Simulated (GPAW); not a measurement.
The system is Ga2AsP.

```
As Ga P
1.0
     1.96511    1.13456    6.41726
    -1.96511    1.13456    6.41726
     0.00000   -2.26911    6.41726
As Ga P
1 2 1
Direct
  0.87507 0.87507 0.87507
  0.49751 0.49751 0.49751
  0.00244 0.00244 0.00244
  0.37498 0.37498 0.37498
```

The cell comes from a database or a generator and needn't be the stable form of this composition.

Base run:

```yaml
Program: GPAW 26.7.0
Functional: PBEsol
Potentials_or_basis: PAW data sets generated in the run's folder for this functional
Cutoff: 600 eV
Basis: pw
k_mesh: 5 × 5 × 5
Occupations: fermi-dirac, width 0.05 eV
Spin: no spin polarisation
```

Its results: band gap on the k mesh 0.98 eV, direct; pressure 1.1 GPa; largest force 0.060 eV/Å.

Problem. After a change of settings the same cell gave: band gap on the k mesh 1.49 eV, direct; pressure 0.9 GPa; largest force 0.073 eV/Å. Which change was it?
A. functional from PBEsol to LDA; potentials or basis from PAW data sets generated in the run's folder for this functional to the program's PAW data sets (release 1.2.1) made for this functional
B. functional from PBEsol to r2SCAN; potentials or basis from PAW data sets generated in the run's folder for this functional to GPAW PAW data sets (gpaw-data 1.2.1)
C. k mesh from 5 × 5 × 5 to 8 × 8 × 8

Solution. B.

Caveats: the PAW data sets were made with another functional, which shifts forces and pressure a little (some runs).

Not every run made on this cell is shown here.

Wall-clock times with 4 atoms in the input: LDA band structure, 2.2 min; PBEsol band structure, 2.4 min; PBEsol single point, 2.6 min; r2SCAN band structure, 8.6 min. They ran on one thread of Arm Neoverse V1 or Intel Xeon Platinum 8375C (Ice Lake). Each time covers all that its run computed. The hosts were shared with other jobs.
